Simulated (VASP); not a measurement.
NiO2:

```
Ni O
1.0
     2.43770   -1.40705    0.00000
     2.43770    1.40705    0.00000
    -1.60732    0.00000    4.52531
Ni O
1 2
Direct
  0.00000 0.00000 0.00000
  0.73800 0.73800 0.23100
  0.26200 0.26200 0.76900
```

Base run:

```yaml
Program: VASP 6.6.1
Functional: PBE
Potentials_or_basis: VASP PAW PBE potentials, release 64 (Ni, O)
Cutoff: 520 eV
k_mesh: 8 × 8 × 4
Occupations: gaussian, width 0.05 eV
Spin: collinear spin, ferromagnetic start
Starting_moments: "[1.0, 0.0, 0.0] μB"
Hubbard_terms: Ni d U = 8 eV
```

Its results: pressure -4.6 GPa; largest force 1.272 eV/Å.

Question: The run is repeated on the same cell with these changes: further incar settings from ALGO = Normal; EDIFF = 1e-07 to ALGO = Fast; EDIFF = 1e-06; NBANDS = 22; fixed moment from none to 0 μB. What comes out?

Answer: Pressure -18.3 GPa; largest force 2.147 eV/Å.

Caveats: forces of over 1 eV/Å show positions far from the minimum, so gaps and moduli don't describe the material at rest; the total moment is fixed, so each spin has its own Fermi level (some runs).

Of two timed runs behind this (PBE+U single point; inputs of 3 atoms), the shorter took 66 s of wall time and the longer 97 s, on one MPI rank of Intel Xeon Platinum 8488C (Sapphire Rapids). Launch command: `mpirun -np 1 vasp_std > vasp.out`. The hosts were shared with other jobs, which can slow a run.
